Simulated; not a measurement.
Runs of the program on BiTe3. It takes space group R3m (No. 160, trigonal). Conventional cell: a = 4.317 Å, b = 4.317 Å, c = 24.875 Å, α = 90.00°, β = 90.00°, γ = 120.00°. Bi (site symmetry 3m) is surrounded by 6 Te at 3.18 to 3.22 Å. Around Te (site symmetry 3m) lie 3 Bi at 3.18 Å and 3 Te at 3.27 Å. Te (site symmetry 3m) is surrounded by 3 Bi at 3.22 Å and 3 Te at 3.30 Å. Te (site symmetry 3m) has 6 Te at 3.27 to 3.30 Å as nearest neighbours. The cell comes from a database or a generator and needn't be the stable form of this composition.

```csv
task,level,cutoff (eV),basis error allowed,pressure (GPa),largest force (eV/Å)
band structure,PBEsol,170,0.002 eV/atom,-2.5,0.08
band structure,PBE,170,0.002 eV/atom,0.0,0.07
band structure,LDA,171,0.002 eV/atom,-3.5,(b)
band structure,r2SCAN,170,0.002 eV/atom,-0.7,(a)
single point,PBEsol,186,0.001 eV/atom,-2.5,0.08
```

Alike in all rows: potentials or basis all-electron LAPW, scalar-relativistic; no spin polarisation; cell as given; k mesh 7 × 7 × 7; smearing fermi-dirac 0.05 eV.

Problem. Estimate the missing entries.

Solution. (a) 0.21; (b) 0.12.

Not every run made on this cell is shown here.

Wall times with 4 atoms in the input: PBE band structure, 34 s; LDA band structure, 37 s; PBEsol band structure, 38 s; r2SCAN band structure, 38 s; PBEsol single point, 65 s. They ran on 2 threads of AMD EPYC 7R43 (Zen 3) or Arm Neoverse V1. Each time covers all that its run computed. The hosts were shared with other jobs. The program was a development build.
